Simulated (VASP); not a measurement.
The system is InP.

```
In P
1.0
     4.14935    0.00000    0.00000
    -2.07467    3.59344    0.00000
     0.00000    0.00000    6.81042
In P
2 2
Direct
  0.66667 0.33333 0.50017
  0.33333 0.66667 0.00017
  0.66667 0.33333 0.87483
  0.33333 0.66667 0.37483
```

Measurements of this composition are mostly on another form, of space group No. 216.

Base run:

| Property | Result |
| --- | --- |
| Program | VASP 6.6.1 |
| Functional | PBEsol |
| Potentials or basis | VASP PAW PBE potentials, release 64 (In_d, P) |
| Cutoff | 520 eV |
| k mesh | 12 × 12 × 6 |
| Occupations | gaussian, width 0.5 eV |
| Spin | no spin polarisation |

Its results: band gap on the k mesh 0.63 eV, direct; pressure 0.0 GPa; largest force 0.003 eV/Å.

Q: The run is repeated on the same cell with these changes: functional from PBEsol to r2SCAN; occupations from gaussian, width 0.5 eV to gaussian, width 0.02 eV. What comes out?

A: Band gap on the k mesh 1.19 eV, direct; pressure 0.9 GPa; largest force 0.007 eV/Å.

Caveats: the PAW data sets were made with another functional, which shifts forces and pressure a little; spin-orbit coupling is left out, which moves the levels of the heavy elements.

A k mesh can miss the band edges.

Wall times with 4 atoms in the input: PBEsol single point, 4 min; r2SCAN single point, 27 min. They ran on one MPI rank of AMD EPYC 9R14 (Zen 4). Launch command: `mpirun -np 1 vasp_std > vasp.out`. Each time covers all that its run computed. The hosts were shared, so the times are rough.
